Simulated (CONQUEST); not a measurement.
LaS under changes of volume

One of the cells (25.077 Å³/atom); the others are scaled copies at fixed shape and fractional positions:

```
La S
1.0
     4.13940    0.00000    0.00000
     0.00000    4.13940    0.00000
     0.00000    0.00000    5.85400
La S
2 2
Direct
  0.00000 0.00000 0.00000
  0.50000 0.50000 0.50000
  0.00000 0.00000 0.50000
  0.50000 0.50000 0.00000
```

| Quantity | Value |
| --- | --- |
| Program | CONQUEST 1.3 |
| Functional | PBE |
| Potentials or basis | PseudoDojo NC PBE, SZP, grid of 40 × 40 × 60 points |
| k mesh | 7 × 7 × 5 |
| Occupations | fermi-dirac, width 0.05 eV |
| Spin | no spin polarisation |

| volume (Å³/atom) | energy over the lowest point (meV/atom) | pressure (GPa) |
| --- | --- | --- |
| 23.572 | 116.19 | 13.0 |
| 24.074 | ? | ? |
| 24.575 | 51.95 | 7.7 |
| 25.077 | 30.55 | 6.0 |
| 25.578 | 14.50 | 4.2 |
| 26.080 | 4.47 | 2.3 |
| 26.581 | 0.00 | 0.7 |

Task: What does the run at 24.074 Å³/atom give?

Result: Energy over the lowest point 79.70 meV/atom; pressure 10.2 GPa.

Worked out: A Birch-Murnaghan fit of order 3 (a polynomial in V^(-2/3)) to the other rows has its minimum at 26.80 Å³/atom, just outside them, with B0 = V·E''(V) = 82 GPa and B' = 2.8. It gives 80.57 meV/atom at 24.074 Å³/atom, against the run's 79.70, and -dE/dV = 10.2 GPa, against 10.2.

Energies are extrapolated to zero smearing.

Caveats: the atomic basis is small; the basis of atomic orbitals isn't converged, which shifts pressures, moduli and gaps; the run breaks the cell's symmetry a little (some runs).

Time and hardware: 7 timed runs behind this (PBE equation of state) needed 55 to 61 s of wall time each (median 57 s), on one thread of Intel Xeon Platinum 8259CL (Skylake/Cascade Lake). Launch command: `OMP_NUM_THREADS=1 Conquest`. The hosts were shared, so the times are rough.
